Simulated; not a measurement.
**Hg3S2F2 single point**

The input, for the program (plane waves, PAW):

```yaml
crystal:
  lattice:
    - [-4.109301, 4.109301, 4.109301]
    - [4.109301, -4.109301, 4.109301]
    - [4.109301, 4.109301, -4.109301]
  atoms:
    - { symbol: F, position: [0.08, 0.08, 0.08] }
    - { symbol: F, position: [0.5, 0.0, 0.42] }
    - { symbol: F, position: [0.42, 0.5, 0.0] }
    - { symbol: F, position: [0.0, 0.42, 0.5] }
    - { symbol: S, position: [0.576, 0.576, 0.576] }
    - { symbol: S, position: [0.5, 0.0, 0.924] }
    - { symbol: S, position: [0.924, 0.5, 0.0] }
    - { symbol: S, position: [0.0, 0.924, 0.5] }
    - { symbol: Hg, position: [0.25, 0.578, 0.328] }
    - { symbol: Hg, position: [0.75, 0.922, 0.172] }
    - { symbol: Hg, position: [0.328, 0.25, 0.578] }
    - { symbol: Hg, position: [0.172, 0.75, 0.922] }
    - { symbol: Hg, position: [0.578, 0.328, 0.25] }
    - { symbol: Hg, position: [0.922, 0.172, 0.75] }
  symmetry: { tolerance: 0.0003 }
kpoints:
  mp_grid: { grid: [5, 5, 5], shift: [0, 0, 0] }
  band_path:
    path:
      - [0.0, 0.0, 0.0]
      - [0.5, -0.5, 0.5]
      - [0.0, 0.0, 0.5]
      - [0.0, 0.0, 0.0]
      - [0.25, 0.25, 0.25]
      - [0.5, -0.5, 0.5]
      - [0.25, 0.25, 0.25]
      - [0.0, 0.0, 0.5]
    npoints: 8
magnetization:
  spin_polarized: false
scf:
  occupations: { method: fermi_dirac, width: 0.0659 }
  lower_state_search: "off"
  max_iter: 200
hamiltonian:
  pseudopotentials: { kind: paw }
  xc: r2scan
basis:
  ecutwfc: 500
  fft_grid_basis: typed
output:
  forces: true
  stress: true
  eigenvalues: true
  bader: true
  populations: true
  elf: true
  write_potential: true
  volumetric_format: npy
  dos:
    e_range: [-12, 8]
    de: 0.05
    projected: { site_lists: { F: [F], Hg: [Hg], S: [S] } }
checkpoint:
  read: saved_state
```

The run starts from an earlier solution of this cell. 

Parts of the output:

```
Free energy (F): -89830.1738 eV
Harris-Foulkes:  -89830.1738 eV  (|F-HF|=1.53e-9)
Internal energy: -89830.1738 eV  (E = F + TS)
E sigma→0 (E₀):  -89830.1738 eV
Fermi energy:    8.4389 eV
--- Per-component energies (eV) ---
  E_band       = -3083.9728
  E_kinetic    = 4866.9571
  E_local      = -21605.0604  (includes V_loc(G=0)·N_el)
  E_nonlocal   = 857.7092
  E_hartree    = 9125.4165
  E_xc         = -1925.4585
  E_vxc        = -2569.6266  (∫ρ·V_xc dr)
  E_paw        = -63077.3279  (= ΣΔE_a)
  E_vpaw       = -3055.7864  (= ΣTr[D̂ρ^β])
  E_aug_tail   = 0.0059  (compensation charges beyond the density's cutoff)
  E_vtau       = 170.9955  (kinetic-family band-sum trace: ∫τ·v_τ [+ j·A + Jᵃ·Aᵃ] dr)
  E_ewald      = -18070.9573
  E_core_change = -1.4582  (= ΣΔE_core)
  E_smearing   =  0.0000  (= −TS)
--- Forces (eV/Å), atoms counted from 1 ---
  atom   1  F     -0.0493    -0.0493    -0.0493
  atom   2  F      0.0493     0.0493    -0.0493
  atom   3  F     -0.0493     0.0493     0.0493
  atom   4  F      0.0493    -0.0493     0.0493
  atom   5  S      0.0270     0.0270     0.0270
  atom   6  S     -0.0270    -0.0270     0.0270
  atom   7  S      0.0270    -0.0270    -0.0270
  atom   8  S     -0.0270     0.0270    -0.0270
  atom   9  Hg    -0.0859     0.0000     0.0000
  atom  10  Hg     0.0859     0.0000     0.0000
  atom  11  Hg     0.0000    -0.0859     0.0000
  atom  12  Hg     0.0000     0.0859     0.0000
  atom  13  Hg     0.0000     0.0000    -0.0859
  atom  14  Hg     0.0000     0.0000     0.0859
--- Stress (GPa, compression-positive) ---
       -0.8685       0.0000       0.0000
        0.0000      -0.8685       0.0000
        0.0000       0.0000      -0.8685
  P = ⅓ Tr σ = -0.8685 GPa (-8.685 kbar)
--- Löwdin populations: 14 sites ---
  site symbol       q [e]
     0      F      7.7783
     1      F      7.7783
     2      F      7.7783
     3      F      7.7783
     4      S      6.6651
     5      S      6.6651
     6      S      6.6651
     7      S      6.6651
     8     Hg     18.8706
     9     Hg     18.8706
    10     Hg     18.8706
    11     Hg     18.8706
    12     Hg     18.8706
    13     Hg     18.8706
  spilling = 0.0058 (of n_electrons = 172.0000)
```

Origin: a database entry at a rescaled volume.

Run time: the run behind this (14 atoms in its input) took 5.9 min of wall time on one thread (processor not recorded). The program was a development build.
